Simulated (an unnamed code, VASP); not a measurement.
## MgSb: VASP beside the unnamed code

The input INCAR:

```
ALGO = Normal
EDIFF = 1E-6
ENCUT = 520
GGA = PS
ISIF = 2
ISMEAR = 0
LASPH = True
LCHARG = True
LELF = True
LREAL = False
LVHAR = True
LWAVE = False
NBANDS = 10
NELM = 100
PREC = Accurate
SIGMA = 0.15
```

The input KPOINTS:

```
k-points
0
Gamma
  14 14 14
```

POSCAR

```
MgSb
1.0
    0.0000000000      2.9758760000      2.9758760000
    2.9758760000      0.0000000000      2.9758760000
    2.9758760000      2.9758760000      0.0000000000
Mg Sb
1 1
Direct
    0.0000000000      0.0000000000      0.0000000000
    0.5000000000      0.5000000000      0.5000000000
```

Input for the unnamed code:

```yaml
crystal:
  lattice:
    - [0.0, 2.975876, 2.975876]
    - [2.975876, 0.0, 2.975876]
    - [2.975876, 2.975876, 0.0]
  atoms:
    - { symbol: Mg, position: [0.0, 0.0, 0.0] }
    - { symbol: Sb, position: [0.5, 0.5, 0.5] }
basis:
  ecutwfc: 420
kpoints:
  mp_grid: { grid: [14, 14, 14] }
hamiltonian:
  xc: pbesol
scf:
  occupations: { method: gaussian, width: 0.15 }
output:
  forces: true
  stress: true
  eigenvalues: true
```

The cell comes from a database or a generator and needn't be the stable form of this composition.

Alike in both runs: task single point; functional PBEsol; k mesh 14 × 14 × 14; occupations gaussian, width 0.15 eV; no spin polarisation.

```csv
,VASP,unnamed code
version,VASP 6.6.1,unnamed code
potentials or method,"VASP PAW PBE potentials, release 64 (Mg, Sb)","scalar-relativistic, plane waves, PAW"
plane-wave cutoff (eV),520,420
valence electrons in the cell,7,25
```

|  | VASP | unnamed code | unnamed code less VASP |
| --- | --- | --- | --- |
| gap on the k mesh at the Fermi level (eV) | none | none | - |
| pressure (GPa) | -1.7 | -1.8 | -0.05 |

A gap of «none» marks a metal or a gap that the smearing closes. With one functional, cell and mesh, what is left measures potentials, basis and numerics. The two sets of potentials don't hold the same shells in valence.

Caveats: the PAW data sets were made with another functional, which shifts forces and pressure a little (VASP). The runs have no spin-orbit coupling, so splittings on Sb are missing.

How long it took:

- unnamed code: 7.9 s of wall time on 1 thread (processor not recorded), started by `dft run input.yaml --threads 1 --pin off --max-ram 1228MiB --backend cpu --events-out ev --progress --plain --runs-dir out`.

Each run was timed once on a shared host, so it is rough. A time includes anything else that the run computed. The unnamed code was a development build.
